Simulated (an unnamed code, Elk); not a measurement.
Deep levels in Cs

```xyz
1
Lattice="-3.1285 3.1285 3.1285 3.1285 -3.1285 3.1285 3.1285 3.1285 -3.1285" Properties=species:S:1:pos:R:3 pbc="T T T"
Cs    0.0000    0.0000    0.0000
```

Structure from Materials Project entry mp-1 (possibly hypothetical), not relaxed further.

These are results of DFT, PBE, all-electron APW+lo, Dirac cores, scalar-relativistic bands (Elk 11.2.3 with local patches), not measurements.

Numerical set-up: a Γ-centred 8×8×8 k mesh, Fermi–Dirac smearing of 0.0544 eV, R·Kmax = 8 on the mean sphere radius, lmax = 10, no spin polarisation; Elk's stock basis has no local orbital for empty d or f shells, so empty levels can lie too high; the unnamed code's LAPW agrees with Elk's plain run of this crystal in finding no gap (where the two part, Elk's levels and gaps are left out).

Levels are Kohn–Sham eigenvalues in eV below the Fermi level. Cores are solved by the Dirac equation on point nuclei, without Breit or QED terms; the bands are scalar-relativistic. These are initial-state values: measured binding energies are usually larger (except deep s levels of the heaviest atoms), while splittings and shifts carry over better.

Question: List the core levels of Cs.

Answer: 1s 35769.6, 2s 5606.6, 2p1/2 5274.1, 2p3/2 4921.9, 3s 1163.47, 3p1/2 1024.65, 3p3/2 957.13, 3d3/2 713.35, 3d5/2 699.01, 4s 217.29, 4p1/2 167.48, 4p3/2 153.71.

Question: What are the spin–orbit splittings of the core shells of Cs?

Answer: 2p 352.2 eV, 3p 67.5 eV, 3d 14.3 eV, 4p 13.8 eV.

Wall time: unnamed code, 2 s on one thread of Arm Neoverse V2. Time covers all that its run computed. The hosts were shared, and the unnamed code was a development build.
